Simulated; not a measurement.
Mo2C under changes of volume

One of the cells (12.507 Å³/atom); the others are scaled copies at fixed shape and fractional positions:

```
CELL_PARAMETERS angstrom
3.05605 0.00000 0.00000
-1.52802 2.64662 0.00000
0.00000 0.00000 4.63896
ATOMIC_POSITIONS crystal
Mo 0.66667 0.33333 0.75023
Mo 0.33333 0.66667 0.24977
C 0.00000 0.00000 0.50000
```

The cell comes from a database or a generator and needn't be the stable form of this composition.

```yaml
Program: an electronic-structure code
Functional: LDA
Potentials_or_basis: built-in PAW
Cutoff: "420 eV (not typed: the program's choice for these potentials)"
k_mesh: 10 × 10 × 6
Occupations: fermi-dirac, width 0.05 eV
Spin: no spin polarisation
```

| volume (Å³/atom) | energy over the lowest point (meV/atom) | pressure (GPa) | largest force (eV/Å) |
| --- | --- | --- | --- |
| 11.757 | 9.12 | 9.7 | 0.451 |
| 12.007 | 0.00 | 2.2 | 0.206 |
| 12.257 | 2.02 | -4.6 | 0.021 |
| 12.507 | ? | ? | ? |
| 12.757 | 34.99 | -16.0 | 0.425 |
| 13.007 | 63.97 | -20.9 | 0.604 |
| 13.257 | 100.12 | -25.2 | 0.770 |

Question: What does the run at 12.507 Å³/atom give?

Answer: Energy over the lowest point 14.04 meV/atom; pressure -10.6 GPa; largest force 0.231 eV/Å.

Worked out: A Birch-Murnaghan fit of order 3 (a polynomial in V^(-2/3)) to the other rows has its minimum at 12.08 Å³/atom with B0 = V·E''(V) = 334 GPa and B' = 4.3 at fixed shape and positions, which overstates the stiffness. It gives 14.03 meV/atom at 12.507 Å³/atom, against the run's 14.04, and -dE/dV = -10.7 GPa, against -10.6.

Energies are extrapolated to zero smearing.

Caveats: the PAW data sets come from PBE, with cores solved anew for the run's functional, which leaves a small shift of forces and pressure.

Cost: 7 timed runs behind this (LDA single point; inputs of 3 atoms) took 1.2 to 1.8 s of wall time each (median 1.3 s), on 2 threads of AMD EPYC 7R43 (Zen 3). Launch command: `dft run input.yaml --threads 2 --pin off --max-ram 5632MiB --backend cpu --events-out ev --progress --plain --runs-dir out`. The hosts were shared, and the program was a development build.
